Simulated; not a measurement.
## Calculated electric field gradients for Hf3N4

The cell is a Materials Project structure (computed, not necessarily an observed phase) whose atoms were relaxed with PBE, the cell held.

Space group Fd-3m:1 (No. 227); a = 9.0170 Å.

| site | Wyckoff | site symmetry | x | y | z |
| --- | --- | --- | --- | --- | --- |
| Hf1 | 16d | .-3m | 0.3750 | 0.3750 | 0.6250 |
| Hf3 | 8a | -43m | 0.7500 | 0.7500 | 0.2500 |
| N | 32e | .3m | 0.6326 | 0.6326 | 0.8674 |

One atom of each set is listed; the run and its k-mesh use a cell of 14 atoms with edges of 6.38, 6.38, 6.38 Å.

Computed with an electronic-structure code: DFT, PBE, plane waves and PAW (field gradients read without the response of the frozen cores, which leaves them typically 4 to 6 % off), scalar-relativistic, 420 eV cutoff, Γ-centred 6×6×6 k-points, Fermi–Dirac smearing 0.02 eV.

V_zz is the principal component of the electric field gradient with the largest magnitude, η = (V_xx − V_yy)/V_zz and C_Q = eQV_zz/h. ν_Q = 3|C_Q|/[2I(2I − 1)].

¹⁷⁷Hf: I = 7/2, Q = 3365 mb; ¹⁴N: I = 1, Q = 20.44 mb. Quadrupole moments are those of Pyykkö's year-2017 table.

```tsv
site	atoms	first shell	C_Q (MHz)	η	ν_Q (MHz)
Hf1	4	6 N at 2.19 Å	-592	0.00	42.3
Hf3	2	4 N at 2.07 Å	0	–	0
N	8	4 Hf at 2.07–2.19 Å	-0.046	0.00	0.070
```

An axis of threefold or higher order runs through Hf1 and N, so V_zz lies along it and η is zero. Hf3 sits on a cubic site, where every gradient vanishes.

At this cell the PBE pressure is 5 GPa, so with PBE the cell would grow if it were relaxed. The entry's cell may itself be off. Without spin–orbit coupling the gradients at and beside Hf can be off by some per cent, at some sites by more. With a gap of 0.9 eV on this mesh, small gradients can still move by 0.1 × 10²¹ V/m² or more as the k-mesh gets denser.

The relaxation (2 steps) took 30 s of wall time (29 s of CPU time) and 0.69 GiB at its peak, on 1 thread of Intel Xeon Platinum 8488C (Sapphire Rapids) (x86_64; 16 cores open to the job, memory cap 3.0 GiB, no GPU), a shared host with a load of 0.2 a core.
